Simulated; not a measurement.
Several inputs for GaPO4

Cell: a refined structure from the COD, taken as it stands.

```cif
data_GaPO4
_symmetry_space_group_name_H-M 'P3_121'
_symmetry_Int_Tables_number 152
_cell_length_a 4.8990
_cell_length_b 4.8990
_cell_length_c 11.0340
_cell_angle_alpha 90.000
_cell_angle_beta 90.000
_cell_angle_gamma 120.000
loop_
_atom_site_label
_atom_site_type_symbol
_atom_site_symmetry_multiplicity
_atom_site_Wyckoff_symbol
_atom_site_fract_x
_atom_site_fract_y
_atom_site_fract_z
Ga Ga 3 a 0.4565 0.0000 0.3333
P P 3 b 0.4558 0.0000 0.8333
O7 O 6 c 0.4069 0.3169 0.3928
O13 O 6 c 0.4087 0.2714 0.8723
```

One atom of each set is listed.

Reference run. The numbers come from a DFT calculation (PBE, plane waves and PAW, scalar-relativistic, 420 eV cutoff, Γ-centred 5×5×2 k-points, Fermi–Dirac smearing 0.02 eV).

It gives V_zz (10²¹ V/m²) O7 11.40 (η 0.40), Ga 2.93 (η 0.43), P -0.54 (η 0.28), among others. Each of these runs changes the input as listed (caps on SCF iterations aside):

A. scf.occupations.method: fermi_dirac → gaussian; scf.occupations.width: 0.02 → 0.005; total_charge: not typed → 1
B. kpoints.mp_grid.grid: [5, 5, 2] → [3, 3, 1]; scf.mixing.algorithm: not typed → anderson; scf.mixing.beta: not typed → 0.1

(1) Which of these changes matter for the gradients?

## Answers

(1) 

```json
{"run": "A", "O7 V_zz (η)": "10.06 (0.17)", "Ga V_zz (η)": "2.82 (0.45)", "P V_zz (η)": "-0.61 (0.19)", "largest change of a gradient tensor, all atoms": "2.37", "note": "converged; cell charge +1 on a uniform background; no gap left; odd number of electrons without spin polarisation"}
{"run": "B", "O7 V_zz (η)": "11.40 (0.40)", "Ga V_zz (η)": "2.93 (0.43)", "P V_zz (η)": "-0.54 (0.28)", "largest change of a gradient tensor, all atoms": "0.01", "note": "converged; mesh coarser than the reference's"}
```

Run A moves them most, on O7 (V_zz from 11.40 to 10.06).

Run A changes scf.occupations, total_charge together, so the table can't tell their shares apart.

On the reference run: The calculated pressure of 9 GPa (PBE) comes largely from the unrelaxed atoms: it is 2.8 GPa once they are relaxed in the same cell. The largest force is 0.9 eV/Å, so the atoms aren't at the calculated equilibrium and relaxing them would move these values.

Time and hardware: 4 timed runs behind this (inputs of 18 atoms) took 8.2 to 72 s of wall time each, on one thread of Intel Xeon Platinum 8488C (Sapphire Rapids). Launch command: `dft run input.yaml --threads 1 --pin off --max-ram 2560MiB --backend cpu --events-out ev --progress --plain --runs-dir out`. The hosts were shared, so the times are rough. The program was a development build.
